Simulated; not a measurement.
**Sn, beta-Sn (white tin): geometry optimisation**

Computed with an electronic-structure code, DFT, PBE, plane waves (420 eV) with PAW, scalar-relativistic.

k-point mesh 11×11×8, Fermi-Dirac smearing 0.1 eV, no spin polarisation. Cell and atoms relax.

Starting structure:

```
Sn
1.0
    -2.91573    2.91573    1.59064
     2.91573   -2.91573    1.59064
     2.91573    2.91573   -1.59064
Sn
2
Direct
  0.00000 0.00000 0.00000
  0.75000 0.25000 0.50000
```

Task: What cell does the relaxation end in?

Result: I4_1/amd with a = 5.956 Å, c = 3.206 Å (c/a = 0.538); 28.43 Å³ per atom against 27.05 at the start (5.1 %).

Task: How much energy does the relaxation gain?

Result: 12.3 meV per atom.

Path of the relaxation (the plane waves are chosen anew near the end, which can shift the energy a little):

```tsv
step	E − E(final) (meV/atom)	V (Å³/atom)	P (GPa)	max force (eV/Å)
0	12.28	27.046	2.73	0.000
1	2.26	29.037	-0.96	0.000
2	0.31	28.497	-0.11	0.000
3	0.27	28.435	0.00	0.000
4	0.00	28.435	-0.01	0.000
```

The k-point mesh keeps fewer symmetry operations than the starting structure has, so the cell can leave it.

Time and hardware: the PBE relaxation behind this (2 atoms in its input) needed 80 s (wall time) on one thread (processor not recorded). The program was a development build.
